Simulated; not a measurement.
## ZrW₂ from LDA upwards

The starting cell is an entry of the Crystallography Open Database (1964):

```yaml
crystal:
  lattice:
    - [0.00000, 3.81500, 3.81500]
    - [3.81500, 0.00000, 3.81500]
    - [3.81500, 3.81500, 0.00000]
  atoms:
    - { symbol: Zr, position: [0.00000, 0.00000, 0.00000] }
    - { symbol: Zr, position: [0.25000, 0.25000, 0.25000] }
    - { symbol: W, position: [0.62500, 0.62500, 0.62500] }
    - { symbol: W, position: [0.12500, 0.62500, 0.62500] }
    - { symbol: W, position: [0.62500, 0.62500, 0.12500] }
    - { symbol: W, position: [0.62500, 0.12500, 0.62500] }
```

Atoms and cell were relaxed at zero pressure with plane-wave PAW DFT (one set of PAW datasets, made under PBE, for all functionals; 420 eV; 7×7×7 Γ-centred mesh, fermi-dirac occupations of width 0.100 eV; no spin polarisation, no spin-orbit coupling, no dispersion correction), keeping the symmetry (Fd-3m, No. 227).

**Question.** How do the functionals compare with each other and with the entry?

**Answer.** The relaxed conventional cells:

| functional | a (Å) | volume (Å³/atom) | formation energy (eV/atom) |
| --- | --- | --- | --- |
| LDA | 7.531 | 17.80 | -0.134 |
| PBEsol | 7.581 | 18.15 | -0.134 |
| PBE | 7.656 | 18.70 | -0.146 |
| the entry | 7.630 | 18.51 | – |

LDA gives the smallest volume and PBE the largest, 5.1 % more, the usual order, since LDA overbinds and PBE's gradient terms loosen the lattice. Against the entry's volume: LDA -3.9 %, PBEsol -1.9 %, PBE +1.0 %. No verdict is drawn from this: the entry is old or was flagged in a check, so the entry may be off as well as the functionals. The formation energies span 0.01 eV an atom, lowest under PBE.

Caveats: each relaxation keeps the start's symmetry, so a distorted cell may lie lower; computed cells are at 0 K with fixed nuclei, while the entry holds thermal expansion, often some tenths of a per cent in volume and more in soft crystals; no spin-orbit coupling, which moves formation energies of heavy elements; formation energies are at zero smearing against the elements' usual phases under the same functional, gases as free molecules, uncorrected.

Run times: 4 timed runs behind this (inputs of 6 atoms) needed 12 to 26 s of wall time each, on 2 threads of Arm Neoverse V2. Launch command: `dft run input.yaml --threads 2 --pin off --max-ram 5632MiB --backend cpu --events-out ev --progress --plain --runs-dir out`. The hosts were shared with other jobs. The program was a development build.
